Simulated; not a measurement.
Input and command of a calculation (plane waves; scalar-relativistic PAW potentials unless the input names others):

```yaml
crystal:
  lattice:
    - [11.0, 0.0, 0.0]
    - [0.0, 9.3, 0.0]
    - [0.0, 0.0, 4.0526880662]
  atoms:
    - { symbol: Be, position: [0.4600563938, 0.5, 0.0], spin: 0.5 }
    - { symbol: Te, position: [0.5399436062, 0.5, 0.5], spin: 0.5 }
basis:
  ecutwfc: "50 eV"
kpoints:
  mp_grid: { grid: [1, 1, 28] }
hamiltonian:
  xc: pbesol
scf:
  occupations: { method: gaussian, width: 0.05 }
  max_iter: 50
output:
  forces: true
  eigenvalues: true
  stress: true
magnetization:
  spin_polarized: true
```

```bash
dft run input.yaml --threads 2 --pin off --max-ram 5120MiB --backend cpu --events-out ev --progress --plain --runs-dir out
```

Abridged log:
```
Basis set: ecut = 50 eV, 347 PW (Γ), exchange–correlation on 54×48×20 points (8 copies of the dense FFT grid, shifted against one another)
Bands: 14, of which v1, the nominal top of the filled ones, is band 9 counted from 1 (8 counted from 0)
Symmetry: 4 space group operations
k-points: 15 of 28
SCF iter   1: F=—  HF=-6582.975147 eV  |F-HF|=—  |Δ(HF+E_count)|=         —  Δρ=2.04e-1 (↑2.04e-1 ↓1.92e-1) dr2=7.15e2  dr2_m=1.70e-1  M=0.343 μB ∫|m|=0.408 μB  β_m=0.30  ethr=3.10e-3  ⟨swp⟩=6.7  Hψ=2883  notcnv=0
spin=Collinear: LDOS preconditioning applied to the charge; magnetization (m = ρ↑ − ρ↓) channel mixes plain (no charge-response kernel on spin).
SCF iter   2: F=—  HF=-6337.228188 eV  |F-HF|=—  |Δ(HF+E_count)|=    2.46e2  Δρ=1.33e-1 (↑1.33e-1 ↓1.24e-1) dr2=2.40e2  dr2_m=1.02e-1  M=0.017 μB ∫|m|=0.058 μB  β_m=0.30  ethr=3.10e-3  ⟨swp⟩=5.0  Hψ=1648  notcnv=0  defer=20
spin=Collinear: Resta preconditioning applied to the charge; magnetization (m = ρ↑ − ρ↓) channel mixes plain (no charge-response kernel on spin).
SCF iter   3: F=—  HF=-6198.301826 eV  |F-HF|=—  |Δ(HF+E_count)|=    1.39e2  Δρ=3.79e-2 (↑3.79e-2 ↓3.45e-2) dr2=2.03e1  dr2_m=2.54e-2  M=0.000 μB ∫|m|=0.020 μB  β_m=0.30  ethr=3.10e-3  ⟨swp⟩=6.0  Hψ=1747  notcnv=0  defer=26
SCF iter   4: F=—  HF=-6190.858786 eV  |F-HF|=—  |Δ(HF+E_count)|=    7.44e0  Δρ=1.61e-2 (↑1.61e-2 ↓1.50e-2) dr2=5.92e0  dr2_m=9.33e-3  M=0.000 μB ∫|m|=0.011 μB  β_m=0.30  ethr=3.10e-3  ⟨swp⟩=4.4  Hψ=1243  notcnv=0  defer=30
SCF iter   5: F=—  HF=-6188.070151 eV  |F-HF|=—  |Δ(HF+E_count)|=    2.79e0  Δρ=4.31e-3 (↑4.11e-3 ↓4.31e-3) dr2=5.12e-1  dr2_m=3.77e-3  M=0.000 μB ∫|m|=0.007 μB  β_m=0.30  ethr=3.10e-3  ⟨swp⟩=8.0  Hψ=1469  notcnv=0  defer=30
SCF iter   6: F=—  HF=-6187.958243 eV  |F-HF|=—  |Δ(HF+E_count)|=   1.12e-1  Δρ=1.91e-3 (↑1.91e-3 ↓1.20e-3) dr2=9.90e-2  dr2_m=1.83e-3  M=0.000 μB ∫|m|=0.005 μB  β_m=0.30  ethr=2.85e-3  ⟨swp⟩=4.1  Hψ=1112  notcnv=0  defer=33
Mixer restart at iter 6: flushing history
spin-set hold released at iteration 6 (site moments contracting): the magnetisation degrees of freedom join the quasi-Newton model from the next iteration; the mixer history was flushed
SCF iter   7: F=—  HF=-6188.030217 eV  |F-HF|=—  |Δ(HF+E_count)|=   7.20e-2  Δρ=1.39e-3 (↑1.39e-3 ↓8.95e-4) dr2=5.60e-2  dr2_m=8.95e-4  M=0.000 μB ∫|m|=0.004 μB  β_m=0.65  ethr=5.50e-4  ⟨swp⟩=3.0  Hψ=583  notcnv=0  defer=30
SCF iter   8: F=—  HF=-6188.250681 eV  |F-HF|=—  |Δ(HF+E_count)|=   2.20e-1  Δρ=1.63e-4 (↑1.60e-4 ↓1.63e-4) dr2=9.01e-4  dr2_m=3.27e-6  M=0.000 μB ∫|m|=0.001 μB  β_m=0.79  ethr=3.11e-4  ⟨swp⟩=5.4  Hψ=882  notcnv=0  defer=32
SCF iter   9: F=—  HF=-6188.255165 eV  |F-HF|=—  |Δ(HF+E_count)|=   4.48e-3  Δρ=2.19e-5 (↑2.19e-5 ↓1.88e-5) dr2=9.74e-6  dr2_m=3.02e-7  M=0.000 μB ∫|m|=0.001 μB  β_m=0.85  ethr=5.01e-6  ⟨swp⟩=2.4  Hψ=802  notcnv=0  defer=32
SCF iter  10: F=—  HF=-6188.241292 eV  |F-HF|=—  |Δ(HF+E_count)|=   1.39e-2  Δρ=2.05e-5 (↑2.05e-5 ↓1.62e-5) dr2=6.42e-6  dr2_m=1.02e-7  M=0.000 μB ∫|m|=0.000 μB  β_m=0.87  ethr=5.41e-8  ⟨swp⟩=3.2  Hψ=1007  notcnv=0  defer=31
SCF iter  11: F=—  HF=-6188.241297 eV  |F-HF|=—  |Δ(HF+E_count)|=   4.90e-6  Δρ=1.02e-5 (↑1.02e-5 ↓8.00e-6) dr2=1.48e-6  dr2_m=3.02e-8  M=0.000 μB ∫|m|=0.000 μB  β_m=0.93  ethr=3.57e-8  ⟨swp⟩=1.3  Hψ=445  notcnv=0  defer=30
SCF iter  12: F=-6188.241300 eV  HF=-6188.241300 eV  |F-HF|=1.38e-9  |Δ(HF+E_count)|=   2.30e-6  Δρ=4.94e-7 (↑4.72e-7 ↓4.94e-7) dr2=6.07e-9  dr2_m=1.51e-11  M=0.000 μB ∫|m|=0.000 μB  β_m=0.97  ethr=5.56e-10  ⟨swp⟩=13.7  Hψ=3351  notcnv=0
SCF iter  13: F=-6188.241300 eV  HF=-6188.241300 eV  |F-HF|=1.51e-10  |Δ(HF+E_count)|=   2.24e-9  Δρ=6.96e-8 (↑6.96e-8 ↓6.10e-8) dr2=6.28e-11  dr2_m=1.09e-12  M=0.000 μB ∫|m|=0.000 μB  ethr=3.37e-11  ⟨swp⟩=1.0  Hψ=1079  notcnv=0
Error: refused after 13 iterations: one_centre_occupation = 2.45e0 (threshold 2.00e0); read on the Te atom at site 1 (counted from 0), in its partial waves of l = 0. The loop had accepted its state. The figure is how many electrons the atom's PAW partial-wave expansion lays in one spin orbital inside its sphere. Of a state that the partial waves describe, at an atom whose sphere does not reach far into another's, it is at most what a level can hold: about one, and more with the corrected tetrahedra; the threshold leaves room over one. Most likely the run has filled a ghost state, a level that  ...
```

What should be changed?

The fault is a cutoff far too low (basis.ecutwfc: 420 → "50 eV", the first being the value of the sound run). Setting it back cures it. The log, from which this was withheld above, says: «Warning: basis.ecutwfc = 50 eV is below the records' recommended 420 eV, and the density's cutoff is lower with it unless basis.ecutrho_ratio is high enough to keep the records' density cutoff: compare with a run at a higher cutoff» The SCF loop closed, but the program refused the state that it reached. A reference run on usual settings, whose relaxation ended at this geometry, converged, and the end of its own relaxation has pressure 0.00 GPa (averaged over a cell that holds vacuum), largest force 0.002 eV/Å, gap on the mesh 2.07 eV.

Time: 0.55 s on 2 threads of AMD EPYC 9R45 96-Core Processor (Zen 5), with other jobs on the host, peak memory 0.27 GiB.